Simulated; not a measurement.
HgS:

```
CELL_PARAMETERS angstrom
0.00000 2.92585 2.92585
2.92585 0.00000 2.92585
2.92585 2.92585 0.00000
ATOMIC_POSITIONS crystal
Hg 0.00000 0.00000 0.00000
S 0.75000 0.75000 0.75000
```

Measurements of this composition are mostly on another form, of space group No. 152.

Base run:

- Program: an electronic-structure code
- Functional: PBEsol
- Potentials or basis: all-electron LAPW, scalar-relativistic
- Cutoff: 249 eV (chosen from the basis error)
- Basis error allowed: 0.001 eV/atom
- k mesh: 8 × 8 × 8
- Occupations: fermi-dirac, width 0.05 eV
- Spin: no spin polarisation

Its results: pressure 0.8 GPa.

**Question.** The run is repeated on the same cell with these changes: functional from PBEsol to LDA; occupations from fermi-dirac, width 0.05 eV to gaussian, width 0.05 eV. What comes out?

**Answer.** Pressure -1.3 GPa.

Of two timed runs behind this (inputs of 2 atoms), the shorter took 26 s of wall time and the longer 36 s, on one thread of Intel Xeon at 2.5 GHz (Skylake/Cascade Lake). The hosts were shared, so the times are rough. The program was a development build.
